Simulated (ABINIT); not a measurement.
Here is an ABINIT 10.8.3 (patched build) calculation.

Contents of run.abi:

```
pp_dirpath "./"
pseudos "Ta.LDA_PW-JTH.xml, N.LDA_PW-JTH.xml"

acell 3*1.0 Angstrom
rprim
     0.0000000000     2.2113230000     2.2113230000
     2.2113230000     0.0000000000     2.2113230000
     2.2113230000     2.2113230000     0.0000000000
ntypat 2
znucl 73 7
natom 2
typat 1 2
xred
     0.5000000000     0.5000000000     0.5000000000
     0.0000000000     0.0000000000     0.0000000000

ecut 680.284656 eV
pawecutdg 47.0

kptopt 1
ngkpt 13 13 13
nshiftk 1
shiftk 0.0 0.0 0.0

ixc 7

nband 13
occopt 3
tsmear 0.00183747

nstep 100
tolvrs 1.0e-9

iomode 3
prtwf 0
prtden 0
prteig 0
prtebands 0
enunit 2
```

Potentials or basis: JTH PAW LDA v2.0.

Launch:

```console
$ abinit run.abi > log 2>&1
```

(1) Estimate the band gap on the k mesh.

Answers

(1) none (metal or under the smearing width).

The LDA single point behind this (2 atoms in its input) took 52 s of wall time on one thread of Arm Neoverse V2. The host was shared with other jobs, which can slow a run.
